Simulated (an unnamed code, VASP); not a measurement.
This is a calculation of GeS for VASP 6.6.1.

The input INCAR:

```
ALGO     = Normal         # electronic algorithm
EDIFF    = 1E-7           # SCF threshold, eV
ENCUT    = 520            # plane-wave cutoff, eV
GGA      = PE             # functional
ISIF     = 2              # what is computed and relaxed
ISMEAR   = -1             # smearing method
LASPH    = T              # aspherical terms in the spheres
LCHARG   = F              # write CHGCAR
LREAL    = F              # projectors in reciprocal space
LWAVE    = F              # write WAVECAR
NBANDS   = 28             # bands
NELM     = 60             # most SCF steps
PREC     = Accurate       # precision mode
SIGMA    = 0.05           # smearing width, eV
```

Contents of KPOINTS:

```
k-points
0
Gamma
  7 7 7
```

The input POSCAR:

```
GeS
1.0
    1.9341189539     -5.5289978241      0.0000000000
    1.9341189539      5.5289978241      0.0000000000
    0.0000000000      0.0000000000      3.8617507100
Ge S
2 2
Direct
    0.1383001500      0.8616998500      0.2500000000
    0.8616998500      0.1383001500      0.7500000000
    0.3509032800      0.6490967200      0.2500000000
    0.6490967200      0.3509032800      0.7500000000
```

Potentials or basis: VASP PAW PBE potentials, release 64 (Ge_d, S).

The run is started by

```bash
$ cat potpaw_PBE.64/Ge_d/POTCAR potpaw_PBE.64/S/POTCAR > POTCAR
$ mpirun -np 1 vasp_std > vasp.out
```

Q: Set up the same calculation for the unnamed code. Potentials there: unnamed-code PAW.

A: As run (the cutoff follows the program's own potentials):

File input.yaml:

```yaml
crystal:
  lattice:
    - [1.9341189539, -5.5289978241, 0.0]
    - [1.9341189539, 5.5289978241, 0.0]
    - [0.0, 0.0, 3.86175071]
  atoms:
    - { symbol: Ge, position: [0.13830015, 0.86169985, 0.25] }
    - { symbol: Ge, position: [0.86169985, 0.13830015, 0.75] }
    - { symbol: S, position: [0.35090328, 0.64909672, 0.25] }
    - { symbol: S, position: [0.64909672, 0.35090328, 0.75] }
hamiltonian:
  xc: pbe
  pseudopotentials: { kind: paw }
kpoints:
  mp_grid: { grid: [7, 7, 7] }
scf:
  occupations: { method: fermi_dirac, width: 0.05 }
output:
  forces: true
  stress: true
  eigenvalues: true
```

Potentials or basis: unnamed-code PAW.

Command:

```bash
$ dft run input.yaml --threads 2 --pin off --max-ram 5120MiB --backend cpu --events-out ev --progress --plain --runs-dir out
```

Both were run:

|  | VASP | unnamed code | unnamed code less VASP |
| --- | --- | --- | --- |
| gap on the k mesh at the Fermi level (eV) | 0.79 | 0.79 | +0.005 |
| least direct gap on the mesh (eV) | 1.37 | 1.38 | +0.002 |
| pressure (GPa) | 1.5 | 1.6 | +0.06 |
| largest component of the traceless stress (GPa) | 0.75 | 0.82 | +0.076 |
| rms of the force components (eV/Å) | 0.125 | 0.130 | +0.0045 |

Atom by atom the forces differ by 0.006 eV/Å (rms over components). The functional is the same, so the differences come from potentials, cutoffs and numerics.

Caveats: an odd mesh through Γ misses points on the zone boundary, where band edges often lie (VASP); odd divisions of the mesh miss points on the zone boundary, where band edges often lie, so the gap on the mesh can be too wide (unnamed code).

Cost of the runs:

|  | VASP | unnamed code |
| --- | --- | --- |
| wall time | not given | 2.9 s |
| run on | 1 core | 2 threads |
| processor | AMD EPYC 7R43 (Zen 3) | Arm Neoverse V2 |
| launch command | `mpirun -np 1 vasp_std > vasp.out` | `dft run input.yaml --threads 2 --pin off --max-ram 5120MiB --backend cpu --events-out ev --progress --plain --runs-dir out` |

Each time is that of a single run on a shared host, so it is rough. A time includes anything else that the run computed. The unnamed code was a development build.
